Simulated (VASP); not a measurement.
# CoH (Fm-3m) in VASP: relaxation of cell and atoms with PBE+D3(BJ)

Aim: the relaxation of cell and atoms of CoH with PBE+D3(BJ).

Program: VASP 6.6.1. These are calculated values, not measurements. Logs are shortened: lines on timing, memory, paths and dates and some standing lists are left out, and cuts for length are marked.

### 1 The structure

Symmetry: Fm-3m, No. 225, cubic system. Conventional cell: a = 3.686 Å, b = 3.686 Å, c = 3.686 Å, α = 90.00°, β = 90.00°, γ = 90.00°. Co (site symmetry m-3m) has 6 H at 1.84 Å as nearest neighbours. Around H (site symmetry m-3m) lie 6 Co at 1.84 Å.

The cell comes from a database or a generator and needn't be the stable form of this composition.

### 2 Relaxation of cell and atoms, PBE+D3(BJ), collinear spin, typed start

INCAR

```
SYSTEM = CoH
PREC = Accurate
ENCUT = 600
EDIFF = 1E-6
ISMEAR = 0
SIGMA = 0.1
LREAL = .FALSE.
LASPH = .TRUE.
NELM = 150
ALGO = Normal
ISIF = 3
LWAVE = .FALSE.
LCHARG = .FALSE.
ISPIN = 2
MAGMOM = 3 0
LORBIT = 11
LMAXMIX = 4
GGA = PE
IVDW = 12
IBRION = 2
NSW = 90
EDIFFG = -0.04
```

KPOINTS

```
regular mesh
0
G
  8 8 8
  0 0 0
```

POSCAR

```
CoH
1.0
    0.0000000000      1.8429616700      1.8429616700
    1.8429616700      0.0000000000      1.8429616700
    1.8429616700      1.8429616700      0.0000000000
Co H
1 1
Direct
    0.0000000000      0.0000000000      0.0000000000
    0.5000000000      0.5000000000      0.5000000000
```

Potentials or basis: VASP PAW PBE potentials, release 64 (Co, H).

The run is started by

```
> cat potpaw_PBE.64/Co/POTCAR potpaw_PBE.64/H/POTCAR > POTCAR
> mpirun -np 1 vasp_std > vasp.out
```

OUTCAR:

```text
SYSTEM = CoH
   PREC = Accurate
   ENCUT = 600
   EDIFF = 1E-6
   ISMEAR = 0
   LREAL = .FALSE.
   LASPH = .TRUE.
   NELM = 150
   ISIF = 3
   ISPIN = 2
   LORBIT = 11
   GGA = PE
   IVDW = 12
   IBRION = 2
   NSW = 90
   EDIFFG = -0.04
 IVDW          = 12

 ion  position               nearest neighbor table
   1  0.000  0.000  0.000-   2 1.84   2 1.84   2 1.84   2 1.84   2 1.84   2 1.84
   2  0.500  0.500  0.500-   1 1.84   1 1.84   1 1.84   1 1.84   1 1.84   1 1.84

  LATTYP: Found a face centered cubic cell.
 ALAT       =     3.6859233400

  Lattice vectors:

 A1 = (   0.0000000000,   1.8429616700,   1.8429616700)
 A2 = (   1.8429616700,   0.0000000000,   1.8429616700)
 A3 = (   1.8429616700,   1.8429616700,   0.0000000000)

Analysis of symmetry for initial positions (statically):
=====================================================================
 Subroutine PRICEL returns:
 Original cell was already a primitive cell.

 Routine SETGRP: Setting up the symmetry group for a
 face centered cubic supercell.

 Subroutine GETGRP returns: Found 48 space group operations
 (whereof 48 operations were pure point group operations)
 out of a pool of 48 trial point group operations.

The static configuration has the point symmetry O_h .

Analysis of symmetry for dynamics (positions and initial velocities):
=====================================================================
 Subroutine PRICEL returns:
 Original cell was already a primitive cell.

 Routine SETGRP: Setting up the symmetry group for a
 face centered cubic supercell.

 Subroutine GETGRP returns: Found 48 space group operations
 (whereof 48 operations were pure point group operations)
 out of a pool of 48 trial point group operations.

The dynamic configuration has the point symmetry O_h .

Analysis of structural, dynamic, and magnetic symmetry:
=====================================================================
 Subroutine PRICEL returns:
 Original cell was already a primitive cell.

 Routine SETGRP: Setting up the symmetry group for a
 face centered cubic supercell.

 Subroutine GETGRP returns: Found 48 space group operations
 (whereof 48 operations were pure point group operations)
 out of a pool of 48 trial point group operations.

The overall configuration has the point symmetry O_h .

 Subroutine INISYM returns: Found 48 space group operations
 (whereof 48 operations are pure point group operations),
 and found     1 'primitive' translations

----------------------------------------------------------------------------------------

                                     Primitive cell

  volume of cell :      12.5193

  direct lattice vectors                    reciprocal lattice vectors
     0.000000000  1.842961670  1.842961670    -0.271302441  0.271302441  0.271302441
     1.842961670  0.000000000  1.842961670     0.271302441 -0.271302441  0.271302441
     1.842961670  1.842961670  0.000000000     0.271302441  0.271302441 -0.271302441

  length of vectors
     2.606341389  2.606341389  2.606341389     0.469909612  0.469909612  0.469909612

  position of ions in fractional coordinates (direct lattice)
     0.000000000  0.000000000  0.000000000
     0.500000000  0.500000000  0.500000000

  ion indices of the primitive-cell ions
   primitive index   ion index
                 1           1
                 2           2

----------------------------------------------------------------------------------------

 KPOINTS: regular mesh

Automatic generation of k-mesh.
 Grid dimensions read from file:
 generate k-points for:    8    8    8

 Generating k-lattice:

  Cartesian coordinates                     Fractional coordinates (reciprocal lattice)
    -0.033912805  0.033912805  0.033912805     0.125000000  0.000000000  0.000000000
     0.033912805 -0.033912805  0.033912805     0.000000000  0.125000000  0.000000000
     0.033912805  0.033912805 -0.033912805     0.000000000  0.000000000  0.125000000

  Length of vectors
     0.058738702  0.058738702  0.058738702

  Shift w.r.t. Gamma in fractional coordinates (k-lattice)
     0.000000000  0.000000000  0.000000000

 Subroutine IBZKPT returns following result:
 ===========================================

 Found     29 irreducible k-points:

 Following reciprocal coordinates:
            Coordinates               Weight
  0.000000  0.000000  0.000000      1.000000
  0.125000  0.000000  0.000000      8.000000
  0.250000  0.000000  0.000000      8.000000
  0.375000  0.000000  0.000000      8.000000
  0.500000  0.000000  0.000000      4.000000
  0.125000  0.125000  0.000000      6.000000
[... 16 lines left out ...]
  0.500000  0.250000  0.125000     48.000000
 -0.375000  0.250000  0.125000     24.000000
 [... further k-points ...]
   k-points           NKPTS =     29   k-points in BZ     NKDIM =     29   number of bands    NBANDS=     11
   number of dos      NEDOS =    301   number of ions     NIONS =      2
   total plane-waves  NPLWV =  13824
   dimension x,y,z NGX =    24 NGY =   24 NGZ =   24
   dimension x,y,z NGXF=    48 NGYF=   48 NGZF=   48
   ions per type =               1   1
   NGX,Y,Z   is equivalent  to a cutoff of  15.31, 15.31, 15.31 a.u.
   NGXF,Y,Z  is equivalent  to a cutoff of  30.62, 30.62, 30.62 a.u.
 SYSTEM =  CoH
   PREC   = accura    normal or accurate (medium, high low for compatibility)
   ISTART =      0    job   : 0-new  1-cont  2-samecut
   ICHARG =      2    charge: 1-file 2-atom 10-const
   ISPIN  =      2    spin polarized calculation?
   LNONCOLLINEAR =      F non collinear calculations
   LSORBIT =      F    spin-orbit coupling
   LASPH  =      T    aspherical Exc in radial PAW
   ENCUT  =  600.0 eV  44.10 Ry    6.64 a.u.   5.21  5.21  5.21*2*pi/ulx,y,z
   NELM   =    150;   NELMIN=  2; NELMDL= -5     # of ELM steps
   EDIFF  = 0.1E-05   stopping-criterion for ELM
   LREAL  =      F    real-space projection
   EDIFFG = -.4E-01   stopping-criterion for IOM
   NSW    =     90    number of steps for IOM
   IBRION =      2    ionic relax: 0-MD 1-quasi-New 2-CG
   NFREE  =      1    steps in history (QN), initial steepest desc. (CG)
   ISIF   =      3    stress and relaxation
   ISYM   =      2    0-nonsym 1-usesym 2-fastsym
   POTIM  = 0.5000    time-step for ionic-motion
   TEBEG  =    0.0;   TEEND  =   0.0 temperature during run
   PSTRESS=    0.0 pullay stress
   NELECT =      10.0000    total number of electrons
   NUPDOWN=      -1.0000    fix difference up-down
   EMIN   =  10.00;   EMAX   =-10.00  energy-range for DOS
   EFERMI =   0.00;   METHOD = LEGACY
   ISMEAR =     0;   SIGMA  =   0.10  broadening in eV -4-tet -1-fermi 0-gaus
   EFERMI_NEDOS =   21; number of points for ismear=-14 and -15
   IALGO  =     38    algorithm
   IMIX   =      4    mixing-type and parameters
     AMIX     =   0.40;   BMIX     =  1.00
     AMIX_MAG =   1.60;   BMIX_MAG =  1.00
  volume/ion in A,a.u.               =       6.26        42.24
  Fermi-wavevector in a.u.,A,eV,Ry     =   1.518968  2.870433 31.392216  2.307263
  Thomas-Fermi vector in A             =   2.628017
   LORBIT       =     11    0 simple, 1 ext, 2 COOP (PROOUT), +10 PAW based schemes
   GGA     = PE    functional components
   LHFCALC =     F    Hartree Fock is set to
   AEXX    =    0.0000 exact exchange contribution
   IVDW    =    12    specifies the selected vdW correction
   LEPSILON=     F    determine dielectric tensor
   LRPA    =     F    only Hartree local field effects (RPA)
 conjugate gradient relaxation of ions
 spin polarized calculation
 Gauss-broadening in eV      SIGMA  =   0.10
  energy-cutoff  :      600.00
  volume of cell :       12.52
 maximum number of plane-waves:       444
 NGX is ok and might be reduce to    24
   NGX = 11   NGY = 11   NGZ = 11

--------------------------------------- Ionic step        1  -------------------------------------------

 number of electron      10.0000000 magnetization       1.1804393

 Free energy of the ion-electron system (eV)
  ---------------------------------------------------
  ext. energy  EPLUGINS =         0.00000000
  ---------------------------------------------------
  free energy    TOTEN  =       -10.37587497 eV

  energy without entropy =      -10.36953852  energy(sigma->0) =      -10.37270674

------------------------ aborting loop because EDIFF is reached ----------------------------------------

 Edisp (eV)   -0.55088

 E8    (eV) :    -0.2133

  FORCE on cell =-STRESS in cart. coord.  units (eV):
  Direction    XX          YY          ZZ          XY          YZ          ZX
  --------------------------------------------------------------------------------------
  -------------------------------------------------------------------------------------
  Total      -0.34955    -0.34955    -0.34955     0.00000     0.00000     0.00000
  in kB     -44.73407   -44.73407   -44.73407     0.00000     0.00000     0.00000
  external pressure =      -44.73 kB  Pullay stress =        0.00 kB
[... 61 lines left out ...]
  energy  without entropy=      -10.9238227886  energy(sigma->0) =      -10.92702360

--------------------------------------- Ionic step        3  -------------------------------------------

 number of electron       9.9999998 magnetization       1.1543189

 Free energy of the ion-electron system (eV)
  ---------------------------------------------------
  ext. energy  EPLUGINS =         0.00000000
  ---------------------------------------------------
  free energy    TOTEN  =       -10.36753896 eV

  energy without entropy =      -10.36109916  energy(sigma->0) =      -10.36431906

 E-fermi :  10.6594     XC(G=0): -13.5121

 val. band max:       10.6121561179   @ k =   0.3750   0.1250   0.0000
 cond. band min:      10.6863775358   @ k =   0.5000   0.3750   0.1250
 fundamental gap:      0.0742214179
 Fermi energy:        10.6593526429

 spin component 1

 k-point     1 :       0.0000    0.0000    0.0000
  band No.  band energies     occupation
      1      -2.0955      1.00000
      2       7.8803      1.00000
      3       7.8803      1.00000
      4       7.8803      1.00000
      5       9.0251      1.00000
      6       9.0251      1.00000
      7      25.6221      0.00000
      8      31.3741      0.00000
      9      31.9969      0.00000
     10      31.9969      0.00000
     11      31.9969      0.00000
[... 309 lines left out ...]
 k-point    24 :      -0.3750    0.2500    0.1250
  band No.  band energies     occupation
      1       3.4541      1.00000
      2       6.0135      1.00000
      3       7.5020      1.00000
      4       8.3549      1.00000
      5       9.6265      1.00000
      6      11.0122      0.00000
      7      14.8984      0.00000
      8      20.3920      0.00000
      9      24.3753      0.00000
     10      30.4472      0.00000
     11      35.8775      0.00000

 [... further k-points ...]

 spin component 2

 k-point     1 :       0.0000    0.0000    0.0000
  band No.  band energies     occupation
      1      -2.1229      1.00000
      2       9.1696      1.00000
      3       9.1696      1.00000
      4       9.1696      1.00000
      5      10.0783      1.00000
      6      10.0783      1.00000
      7      25.6084      0.00000
      8      31.1349      0.00000
      9      31.9944      0.00000
     10      31.9944      0.00000
     11      31.9944      0.00000
[... 355 lines left out ...]
  FREE ENERGIE OF THE ION-ELECTRON SYSTEM (eV)
  ---------------------------------------------------
  free  energy   TOTEN  =       -10.9304153462 eV

  energy  without entropy=      -10.9239755416  energy(sigma->0) =      -10.92719544

 reached required accuracy - stopping structural energy minimisation

 total charge

# of ion       s       p       d       tot
------------------------------------------
    1        0.408   0.556   7.455   8.419
    2        0.513   0.043   0.000   0.557
--------------------------------------------------
tot          0.922   0.599   7.455   8.976

 magnetization (x)

# of ion       s       p       d       tot
------------------------------------------
    1       -0.008  -0.022   1.216   1.186
    2       -0.006  -0.003   0.000  -0.010
--------------------------------------------------
tot         -0.014  -0.026   1.216   1.176
```

Run time: 20 s. Hardware: 1 thread of Intel Xeon Platinum 8488C (Sapphire Rapids), shared host; peak memory 0.16 GiB.

Results:

```
Free energy                                           : -10.9304 eV
Relaxed volume                                        : 6.13 Å³/atom
Relaxed cell                                          : a = 2.588 Å, b = 2.588 Å, c = 2.588 Å, α = 60.00°, β = 60.00°, γ = 60.00°
Space group after relaxing (to 0.05 Å)                : Fm-3m (No. 225)
Energy gained by relaxing                             : 1.8 meV/atom
Ionic steps                                           : 3
Pressure after relaxing                               : 0.0 GPa
Band gap on the k mesh                                : none (metal or under the smearing width)
Net moment                                            : 1.15 μB per cell
Site moments                                          : Co +1.19; H -0.01 μB
Valence electrons inside the program's atomic spheres : Co 8.42; H 0.56
Dispersion energy per atom                            : -0.281 eV
```

Step by step:
| step | energy change (eV) | largest force (eV/Å) | pressure (GPa) | volume (Å³) |
| --- | --- | --- | --- | --- |
| 1 | 0.0000 | 0.0000 | -4.47 | 12.52 |
| 2 | -0.0035 | 0.0000 | 1.07 | 12.21 |
| 3 | -0.0037 | 0.0000 | -0.03 | 12.26 |

Final structure:
```xyz
2
Lattice="0.0000 1.8303 1.8303 1.8303 0.0000 1.8303 1.8303 1.8303 0.0000" Properties=species:S:1:pos:R:3 pbc="T T T"
Co    0.0000    0.0000    0.0000
H     1.8303    1.8303    1.8303
```

Caveat: the k mesh is coarse (spacing up to 0.37 Å⁻¹), so the values aren't converged; pairwise dispersion overbinds metals, which lowers pressure and volume.
